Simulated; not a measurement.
# MgO2 (R-3m): further runs

The runs below take MgO2 through single point, with PBEsol.

Everything below comes from runs of the program. Logs are shortened: lines on timing, memory, paths and dates and some standing lists are left out, and cuts for length are marked.

### Step 1. Starting point

It takes space group R-3m (No. 166, trigonal). The conventional cell has a = 3.210 Å, b = 3.210 Å, c = 10.482 Å, α = 90.00°, β = 90.00°, γ = 120.00°. Mg (site symmetry -3m) is surrounded by 6 O at 2.11 Å. O (site symmetry 3m) is surrounded by 1 O at 1.49 Å.

The cell comes from a database or a generator and needn't be the stable form of this composition.

### Step 2. Single point, PBEsol, 9.77 Å³/atom (volume scaled by 0.94)

The input, input.yaml:

```yaml
crystal:
  lattice:
    - [1.5720015991, 0.9075955464, 3.42265317]
    - [-1.5720015991, 0.9075955464, 3.42265317]
    - [0.0, -1.8151910928, 3.42265317]
  atoms:
    - { symbol: Mg, position: [0.0, 0.0, 0.0] }
    - { symbol: O, position: [0.571214, 0.571214, 0.571214] }
    - { symbol: O, position: [0.428786, 0.428786, 0.428786] }
kpoints:
  mp_grid: { grid: [10, 10, 10] }
scf:
  occupations: { method: fermi_dirac, width: 0.05 }
hamiltonian:
  xc: pbesol
  pseudopotentials: { kind: all_electron, lapw: { basis_error: 0.001 } }
output:
  forces: true
  stress: true
  eigenvalues: true
```

Potentials or basis: all-electron LAPW, scalar-relativistic.

Run with:

```
> dft run input.yaml --threads 2 --pin off --max-ram 8192MiB --backend cpu --events-out ev --progress --plain --runs-dir out
```

The log of the run:

```text
Warning: RAYON_NUM_THREADS=2 ignored (pool sized by the plan → 2); use --threads N
LAPW: plane waves up to 12.787 Å⁻¹, error target 1.0e-3 eV per atom; small_component_spin mean_spin; O in spheres of 0.731 Å, 8 of its electrons in bands, Dirac shells []; Mg in spheres of 0.790 Å, 10 of its electrons in bands, Dirac shells [] (how accurate: hamiltonian.pseudopotentials.lapw.basis_error, Limitations)
Engine: dft, aarch64-unknown-linux-gnu
Pseudopotentials: kind: all_electron
Pseudopotential: Mg, LAPW, valence charge 10, lapw/all_electron/scalar/gaussian/Mg, Koelling and Harmon's equation, gaussian nucleus
Pseudopotential: O, LAPW, valence charge 8, lapw/all_electron/scalar/gaussian/O, Koelling and Harmon's equation, gaussian nucleus
Functional definition: PBEsol
  exchange = pbesol_x
  correlation = pbesol_c
Crystal: 3 atoms, lattice volume = 29.299 Å³
Basis set: ecut = 622.9623941054786 eV, 1003 PW (Γ), FFT grids on a1−a3, a2−a3, a3, exchange–correlation at level 2
Bands: 17, of which v1, the nominal top of the filled ones, is band 13 counted from 1 (12 counted from 0)
Symmetry: 12 space group operations
Space group: R-3m (ITA 166), of the structure as read, at distance tolerance 3.1e-5 Å
k-points: 116 of 1000
Non-local potential: Mg, projectors of the file, none
Non-local potential: O, projectors of the file, none
Initial density: superposition of atomic densities (chi_scale 0.1, normalization cell, long waves kept (reshape's long-wave potential 0.01 eV rms))
Initial wavefunctions: plane waves of lowest kinetic energy (no species holds an atomic orbital)
Functional: x = pbesol(κ = 0.804, μ = 0.12345679012345678), c = pbesol(β = 0.046)
iter 1 solved again at ethr=1.10e-2 eV; its pass at ethr=1.00e-1 eV (dr2=2.85e0 eV) is discarded
SCF iter   1: F=—  HF=-9524.517029 eV  |F-HF|=—  |Δ(HF+E_count)|=         —  Δρ=1.14e-1  dr2=2.85e0  ethr=1.10e-2  ⟨swp⟩=2.0  Hψ=13539  notcnv=0
preconditioner: auto → none  [insulator: Δε(μ)=3.601 eV  Ē_g=17.591 eV  σ=0.050 eV  W_gap=1.00  n_scr=14 (ndim 8)  ℏωp=25.7 eV  f_vac=0.000  D(μ)=0.00/eV (n_scr^D=0)  ε∞_Penn≈3.1]
iter 2 solved again at ethr=6.64e-4 eV; its pass at ethr=1.10e-2 eV (dr2=1.73e-1 eV) is discarded
SCF iter   2: F=—  HF=-9523.245006 eV  |F-HF|=—  |Δ(HF+E_count)|=    1.27e0  Δρ=3.44e-2  dr2=1.73e-1  ethr=6.64e-4  ⟨swp⟩=2.0  Hψ=10482  notcnv=0
SCF iter   3: F=—  HF=-9523.158382 eV  |F-HF|=—  |Δ(HF+E_count)|=         —  Δρ=1.62e-2  dr2=5.00e-2  ethr=6.64e-4  ⟨swp⟩=3.0  Hψ=6423  notcnv=0
the basis was enlarged: its passes take 103.8 KiB over the memory plan, 2 of 2 planned eigensolver slots
SCF iter   4: F=—  HF=-9523.149287 eV  |F-HF|=—  |Δ(HF+E_count)|=   9.10e-3  Δρ=2.49e-3  dr2=8.82e-4  ethr=1.92e-4  ⟨swp⟩=3.0  Hψ=5912  notcnv=0
SCF iter   5: F=—  HF=-9523.149637 eV  |F-HF|=—  |Δ(HF+E_count)|=   3.50e-4  Δρ=4.81e-4  dr2=3.16e-5  ethr=3.39e-6  ⟨swp⟩=2.9  Hψ=5218  notcnv=0
SCF iter   6: F=—  HF=-9523.149674 eV  |F-HF|=—  |Δ(HF+E_count)|=   3.63e-5  Δρ=2.53e-5  dr2=1.06e-7  ethr=1.22e-7  ⟨swp⟩=3.0  Hψ=5580  notcnv=0
SCF iter   7: F=-9523.149674 eV  HF=-9523.149674 eV  |F-HF|=6.22e-9  |Δ(HF+E_count)|=   3.20e-8  Δρ=3.28e-6  dr2=2.40e-9  ethr=4.06e-10  ⟨swp⟩=3.0  Hψ=5583  notcnv=0
SCF 1 converged in 7 iterations: F = -9523.149674 eV  dr2 = 2.40e-9
SCF converged after 7 iterations
Free energy (F): -9523.149674 eV
Harris-Foulkes:  -9523.149674 eV  (|F-HF|=6.22e-9)
Internal energy: -9523.149674 eV  (E = F + TS)
E sigma→0 (E₀):  -9523.149674 eV
Fermi energy:    8.326914 eV
--- Per-component energies (eV) ---
  E_band       = -2332.549386
  E_kinetic    = 9522.311596
  E_xc         = -888.420889
  E_electrostatic = -18157.040382  (all electrons and nuclei)
  E_smearing   = -0.000000  (= −TS)
  E_closure    = 0.000000  (closes the sum)
  E_atoms      = -9505.970356  (free atoms, spherical and without spin; not in F)
  Σ components = -9523.149674   (vs F -9523.149674, Δ=0.00e0)
  Basis errors (estimates in eV, not in F): energy 6.1e-4 per atom: plane waves 5.7e-4 (3.5e-4 summed), levels above the bands 8.4e-104, relativity 3.3e-7, radial functions 4.2e-5, core shells 9.4e-8; eigenvalues (radial functions only) 1.3e-5; not estimated: angular momenta, meshes, grids; target (lapw.basis_error) 1.0e-3; muffin-tin radii O 0.731 Å, Mg 0.790 Å
--- Forces (eV/Å), atoms counted from 1 ---
  atom   1  Mg     0.00000000     0.00000000     0.00000000
  atom   2  O      0.00000000     0.00000000     0.00006442
  atom   3  O     -0.00000000     0.00000000    -0.00006442
  max |Σ_I F_I| component: 9.25e-18 eV/Å
--- Stress (GPa, compression-positive) ---
        2.969888       0.000000       0.000000
        0.000000       2.969888       0.000000
        0.000000       0.000000       5.070045
  P = ⅓ Tr σ = 3.6699 GPa (36.699 kbar)
--- Band table (eV; the first three rows and the last of 116) ---
  k-point 0: bands = ["-497.2988", "-497.2987", "-66.0464", "-33.0175", "-32.9863", "-32.9863", "-14.8727", "-7.5313", "-1.2028", "3.3722", "3.3722", "6.0478", "6.0478", "11.6464", "12.0769", "19.4629", "21.2670"]
  k-point 1: bands = ["-497.2988", "-497.2987", "-66.0461", "-33.0170", "-32.9907", "-32.9872", "-14.8206", "-7.5670", "-1.1223", "3.0707", "3.3337", "5.9725", "6.0020", "11.8532", "12.2744", "19.4814", "20.8941"]
  k-point 2: bands = ["-497.2988", "-497.2987", "-66.0454", "-33.0156", "-33.0020", "-32.9895", "-14.6806", "-7.6599", "-0.9089", "2.3476", "3.2352", "5.8233", "5.8841", "11.8903", "13.1846", "19.2982", "19.7624"]
  k-point 115: bands = ["-497.2988", "-497.2987", "-66.0463", "-33.0235", "-32.9864", "-32.9864", "-14.3213", "-9.4137", "1.8005", "2.8011", "2.8011", "6.9516", "6.9516", "9.5756", "11.8265", "16.8503", "21.3853"]
```

It took 21 s on 2 threads of Arm Neoverse V1, shared host; peak memory 0.65 GiB.

What came out:

* Free energy: -9523.1497 eV
* Pressure: 3.7 GPa
* Band gap on the k mesh: 2.62 eV, direct

### Step 3. Single point, PBEsol, 9.97 Å³/atom (volume scaled by 0.96)

Changes to input.yaml since step 2:

```diff
@@ -2,5 +2,5 @@
   lattice:
-    - [1.5720015991, 0.9075955464, 3.42265317]
-    - [-1.5720015991, 0.9075955464, 3.42265317]
-    - [0.0, -1.8151910928, 3.42265317]
+    - [1.5830723976, 0.9139872749, 3.4467571555]
+    - [-1.5830723976, 0.9139872749, 3.4467571555]
+    - [0.0, -1.8279745499, 3.4467571555]
   atoms:
```

Potentials or basis: all-electron LAPW, scalar-relativistic.

Run with:

```
> dft run input.yaml --threads 2 --pin off --max-ram 8192MiB --backend cpu --events-out ev --progress --plain --runs-dir out
```

It took 21 s on 2 threads of Arm Neoverse V1, shared host; peak memory 0.65 GiB.

The run converged. Its results:

```yaml
Free_energy: -9523.1578 eV
Pressure: 0.5 GPa
Largest_force: 0.107 eV/Å
Band_gap_on_the_k_mesh: 2.49 eV, direct
```

### Step 4. Single point, PBEsol, 10.18 Å³/atom (volume scaled by 0.98)

Changes to input.yaml since step 3:

```diff
@@ -2,5 +2,5 @@
   lattice:
-    - [1.5830723976, 0.9139872749, 3.4467571555]
-    - [-1.5830723976, 0.9139872749, 3.4467571555]
-    - [0.0, -1.8279745499, 3.4467571555]
+    - [1.5939904833, 0.9202908347, 3.4705286457]
+    - [-1.5939904833, 0.9202908347, 3.4705286457]
+    - [0.0, -1.8405816693, 3.4705286457]
   atoms:
```

Run with:

```
> dft run input.yaml --threads 2 --pin off --max-ram 8192MiB --backend cpu --events-out ev --progress --plain --runs-dir out
```

Run time: 21 s. Hardware: 2 threads of Arm Neoverse V1, shared host; peak memory 0.65 GiB.

The run converged. Its results:

- Free energy: -9523.1543 eV
- Pressure: -2.3 GPa
- Largest force: 0.206 eV/Å
- Band gap on the k mesh: 2.36 eV, direct

### Step 5. Single point, PBEsol, 10.39 Å³/atom

Changes to input.yaml since step 4:

```diff
@@ -2,5 +2,5 @@
   lattice:
-    - [1.5939904833, 0.9202908347, 3.4705286457]
-    - [-1.5939904833, 0.9202908347, 3.4705286457]
-    - [0.0, -1.8405816693, 3.4705286457]
+    - [1.604761016, 0.9265092046, 3.4939788749]
+    - [-1.604761016, 0.9265092046, 3.4939788749]
+    - [0.0, -1.8530184092, 3.4939788749]
   atoms:
```

Run with:

```
> dft run input.yaml --threads 2 --pin off --max-ram 8192MiB --backend cpu --events-out ev --progress --plain --runs-dir out
```

Wall time 21 s (2 threads of Arm Neoverse V1, shared host); peak memory 0.65 GiB.

It converged, with:

| Quantity | Value |
| --- | --- |
| Free energy | -9523.1405 eV |
| Pressure | -4.8 GPa |
| Largest force | 0.299 eV/Å |
| Band gap on the k mesh | 2.24 eV, direct |

### Step 6. Single point, PBEsol, 10.60 Å³/atom (volume scaled by 1.02)

Changes to input.yaml since step 5:

```diff
@@ -2,5 +2,5 @@
   lattice:
-    - [1.604761016, 0.9265092046, 3.4939788749]
-    - [-1.604761016, 0.9265092046, 3.4939788749]
-    - [0.0, -1.8530184092, 3.4939788749]
+    - [1.6153888821, 0.932645206, 3.5171184822]
+    - [-1.6153888821, 0.932645206, 3.5171184822]
+    - [0.0, -1.8652904119, 3.5171184822]
   atoms:
```

Potentials or basis: all-electron LAPW, scalar-relativistic.

Run with:

```
> dft run input.yaml --threads 2 --pin off --max-ram 8192MiB --backend cpu --events-out ev --progress --plain --runs-dir out
```

It took 20 s on 2 threads of Arm Neoverse V1, shared host; peak memory 0.65 GiB.

The run converged. Its results:

```
Free energy            : -9523.1173 eV
Pressure               : -7.1 GPa
Largest force          : 0.385 eV/Å
Band gap on the k mesh : 2.12 eV, direct
```

### Step 7. Single point, PBEsol, 10.81 Å³/atom (volume scaled by 1.04)

Changes to input.yaml since step 6:

```diff
@@ -2,5 +2,5 @@
   lattice:
-    - [1.6153888821, 0.932645206, 3.5171184822]
-    - [-1.6153888821, 0.932645206, 3.5171184822]
-    - [0.0, -1.8652904119, 3.5171184822]
+    - [1.6258787142, 0.9387015134, 3.5399575539]
+    - [-1.6258787142, 0.9387015134, 3.5399575539]
+    - [0.0, -1.8774030267, 3.5399575539]
   atoms:
```

Run with:

```
> dft run input.yaml --threads 2 --pin off --max-ram 8192MiB --backend cpu --events-out ev --progress --plain --runs-dir out
```

Run time: 21 s. Hardware: 2 threads of Arm Neoverse V1, shared host; peak memory 0.65 GiB.

Results (log left out):

```
Free energy            : -9523.0858 eV
Pressure               : -9.1 GPa
Largest force          : 0.466 eV/Å
Band gap on the k mesh : 2.01 eV, direct
```

### Step 8. Single point, PBEsol, 11.01 Å³/atom (volume scaled by 1.06)

Changes to input.yaml since step 7:

```diff
@@ -2,5 +2,5 @@
   lattice:
-    - [1.6258787142, 0.9387015134, 3.5399575539]
-    - [-1.6258787142, 0.9387015134, 3.5399575539]
-    - [0.0, -1.8774030267, 3.5399575539]
+    - [1.6362349088, 0.9446806651, 3.5625056621]
+    - [-1.6362349088, 0.9446806651, 3.5625056621]
+    - [0.0, -1.8893613302, 3.5625056621]
   atoms:
```

Run with:

```
> dft run input.yaml --threads 2 --pin off --max-ram 8192MiB --backend cpu --events-out ev --progress --plain --runs-dir out
```

Run time: 21 s. Hardware: 2 threads of Arm Neoverse V1, shared host; peak memory 0.65 GiB.

The run converged. Its results:

```
Free energy            : -9523.0468 eV
Pressure               : -10.9 GPa
Largest force          : 0.540 eV/Å
Band gap on the k mesh : 1.90 eV, direct
```

### Step 9. The reference run

An earlier run on the cell as given: functional PBEsol; potentials or basis all-electron LAPW, scalar-relativistic; cutoff 599 eV (chosen from the basis error); basis error allowed 0.001 eV/atom; k mesh 10 × 10 × 10; occupations fermi-dirac, width 0.05 eV; no spin polarisation.

- Pressure: -4.8 GPa
- Largest force: 0.299 eV/Å
- Band gap on the k mesh: 2.24 eV, direct
- Loewdin charges: Mg +1.57; O -0.71 e
